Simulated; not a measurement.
P2Ru: where the heat goes in a short trajectory

The calculation used DFT PBE, scalar-relativistic, plane waves, PAW. The runs took a 420 eV cutoff, a shifted (0.5, 0.5, 0.5 steps) 2×2×2 mesh and Fermi–Dirac smearing (0.02 eV). The mesh is coarse. No spin polarisation.

18 atoms start on the lattice sites below (V = 259.6 Å³, 1.00 times the source cell's; static pressure 3.93 GPa, largest force component 0.05 eV/Å) with velocities drawn for 200 K; Langevin thermostat aiming at the same temperature, fixed cell, 84 steps of 6 fs.

```
P Ru
1.0
    -5.11690    0.00000    2.87090
     0.00000   -5.89150    0.00000
     5.11690    0.00000    5.74180
P Ru
12 6
Direct
  0.89220 0.62730 0.05390
  0.22553 0.62730 0.38723
  0.55887 0.62730 0.72057
  0.44113 0.37270 0.27943
  0.77447 0.37270 0.61277
  0.10780 0.37270 0.94610
  0.72553 0.87270 0.38723
  0.05887 0.87270 0.72057
  0.39220 0.87270 0.05390
  0.94113 0.12730 0.27943
  0.27447 0.12730 0.61277
  0.60780 0.12730 0.94610
  0.00000 0.00000 0.00000
  0.33333 0.00000 0.33333
  0.66667 0.00000 0.66667
  0.83333 0.50000 0.33333
  0.16667 0.50000 0.66667
  0.50000 0.50000 0.00000
```

| t (fs) | T (K) | kinetic energy (meV/atom) | potential energy over the first frame (meV/atom) | P with the kinetic part (GPa) |
| --- | --- | --- | --- | --- |
| 0.0 | 189 | 24.4 | 0.0 | 4.12 |
| 36.0 | 66 | 8.5 | 21.0 | 4.16 |
| 72.0 | 128 | 16.5 | 18.4 | 4.61 |
| 108.0 | 152 | 19.7 | 18.7 | 4.25 |
| 144.0 | 154 | 19.9 | 19.6 | 4.52 |
| 180.0 | 112 | 14.5 | 24.1 | 4.35 |
| 216.0 | 126 | 16.3 | 21.2 | 4.44 |
| 252.0 | 161 | 20.8 | 17.0 | 4.27 |
| 288.0 | 140 | 18.1 | 24.3 | 4.81 |
| 324.0 | 177 | 22.8 | 22.6 | 4.40 |
| 360.0 | 179 | 23.1 | 22.6 | 4.69 |
| 396.0 | 216 | 27.9 | 17.4 | 4.34 |
| 432.0 | 161 | 20.8 | 23.1 | 4.71 |
| 468.0 | 159 | 20.5 | 20.7 | 4.27 |
| 504.0 | 215 | 27.8 | 17.4 | 4.70 |

T counts 3N degrees of freedom. Means over every step of the second half, not only the rows shown: T = 180 K, kinetic energy 23.2 meV/atom, potential energy 20.5 meV/atom, P = 4.51 GPa.

Problem. Does the potential energy follow equipartition for harmonic vibrations?

Solution. In a harmonic crystal each vibration holds as much potential as kinetic energy on average; T is counted on all 3N degrees of freedom here, and the thermostat also drives the centre of mass, which has no potential energy, so the share is (N − 1)/N of the kinetic energy, 21.9 meV/atom. The run has 20.5, a ratio of 0.94. That is near one, as for a crystal vibrating about its sites. The time step adds a little: a Verlet scheme lowers a mode's mean kinetic energy against its potential energy by the factor 1 − (ωΔt)²/4. So short a run gives a rough mean.

Problem. Split the rise of pressure into the kinetic part and the rest. Can a thermal Grüneisen parameter be estimated?

Solution. The program counts the kinetic part as N k_B T/V = 0.17 GPa. The pressure lies 0.57 GPa over the static one in all, so the forces add 0.40 GPa. For a harmonic mode with ω ∝ V^(−γ) and an amplitude that scales with the cell, the forces add (2γ − 2/3)U/V, which needs no equipartition; when U equals the kinetic energy K, this and the kinetic part 2K/(3V) sum to the Mie–Grüneisen γE_th/V. With U = N × 20.5 meV, γ = 1/3 + V ΔP_forces/(2U) = 1.21, for harmonic vibrations a mean over the modes weighted by their potential energy, for uniform scaling of the cell (in a layered or otherwise anisotropic crystal this differs from γ under hydrostatic pressure). Most solids fall between 1 and 3, and tetrahedral, framework and layered ones often lower; anharmonic motion and pressure swings in a cell of 18 atoms make this value uncertain by tenths or more.

Cost: 1 run of about 5.2 core-minutes (earlier runs that led there not counted), on Intel Xeon 6975P-C (Granite Rapids) (shared hosts).